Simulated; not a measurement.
LuPO₄: gradients before and after relaxing the atoms

Start: an entry of the Crystallography Open Database (COD) (listed for 673 K).

```
Lu P O
1.0
    -3.40250    3.40250    2.98625
     3.40250   -3.40250    2.98625
     3.40250    3.40250   -2.98625
Lu P O
2 2 8
Direct
  0.75000 0.25000 0.50000
  0.00000 0.00000 0.00000
  0.50000 0.50000 0.00000
  0.25000 0.75000 0.50000
  0.51990 0.34240 0.17750
  0.09240 0.41490 0.32250
  0.16490 0.34240 0.82250
  0.09240 0.76990 0.67750
  0.23010 0.90760 0.32250
  0.65760 0.48010 0.82250
  0.58510 0.90760 0.67750
  0.65760 0.83510 0.17750
```

Atom numbers follow the list; atoms alike are taken as one site, whose name carries the number of the first.

Level of theory: DFT, PBE, plane waves and PAW, scalar-relativistic, 420 eV cutoff, Γ-centred 5×5×5 k-points, Fermi–Dirac smearing 0.02 eV.

The largest force at the start is 1.1 eV/Å. Relaxing the ions at fixed cell moves them by 0.031 Å at most (atom 5, O) and 0.026 Å rms. End positions:

```
CELL_PARAMETERS angstrom
-3.40250 3.40250 2.98625
3.40250 -3.40250 2.98625
3.40250 3.40250 -2.98625
ATOMIC_POSITIONS crystal
Lu 0.75000 0.25000 0.50000
Lu 0.00000 0.00000 0.00000
P 0.50000 0.50000 0.00000
P 0.25000 0.75000 0.50000
O 0.51448 0.33714 0.17734
O 0.08714 0.40980 0.32266
O 0.15980 0.33714 0.82266
O 0.08714 0.76448 0.67734
O 0.23552 0.91286 0.32266
O 0.66286 0.48552 0.82266
O 0.59020 0.91286 0.67734
O 0.66286 0.84020 0.17734
```

```
site  atom  moved (Å)                  first shell before                   first shell after  V_zz before (10²¹ V/m²)  η before
  Lu     1      0.000                  8 O at 2.26–2.38 Å                  8 O at 2.26–2.35 Å                    -1.72      0.00
   P     3      0.000                       4 O at 1.53 Å                       4 O at 1.55 Å                    -0.32      0.00
   O     5      0.031  1 P at 1.53 Å, 2 Lu at 2.26–2.38 Å  1 P at 1.55 Å, 2 Lu at 2.26–2.35 Å                     8.76      0.29
```

Question: How do the gradients change?

Answer: 

```tsv
site	atom	V_zz after	η after	change of V_zz
Lu	1	-3.29	0.00	-1.57
P	3	-0.62	0.00	-0.30
O	5	9.26	0.21	+0.50
```

The largest change of V_zz is on Lu, from -1.72 to -3.29. In per cent, |V_zz| changes by +91 on Lu, +6 on O (all sites that start above 0.5).

Without spin–orbit coupling the gradients at and beside Lu can be off by some per cent, at some sites by more.
Before: At this cell the PBE pressure is 6 GPa, so with PBE the cell would grow if it were relaxed.

Time and hardware: of two timed runs behind this (inputs of 12 atoms), the shorter needed 21 s of wall time and the longer 55 s, on one thread of Arm Neoverse V1. Launch command: `dft run input.yaml --threads 1 --pin off --max-ram 2560MiB --backend cpu --events-out ev --progress --plain --runs-dir out`. The hosts were shared with other jobs. The program was a development build.
